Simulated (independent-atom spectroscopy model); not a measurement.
## Ca₃SnO: electron backscattering and penetration

Material: Ca₃SnO, density 3.748 g/cm³ (from a cell in the Crystallography Open Database). Monte Carlo simulation with 6000 electron tracks, free-atom Dirac elastic cross sections and the Joy-Luo stopping power; no straggling, secondaries or channelling.

Beam tilt 30° from the normal.

```
beam (keV)  backscatter coefficient  mean exit energy / beam energy  depth holding 99 % of tracks (nm)  median deposition depth (nm)  radius holding 90 % of exits (nm)
         2                     0.33                            0.68                                 63                            18                                 33
         3                     0.33                            0.70                                110                            33                                 63
         7                     0.34                            0.70                                420                           120                                240
```

Run: 0.53 s of CPU time on 1 thread of Intel(R) Xeon(R) Processor @ 2.60GHz (shared host), peak memory 0.87 GiB.
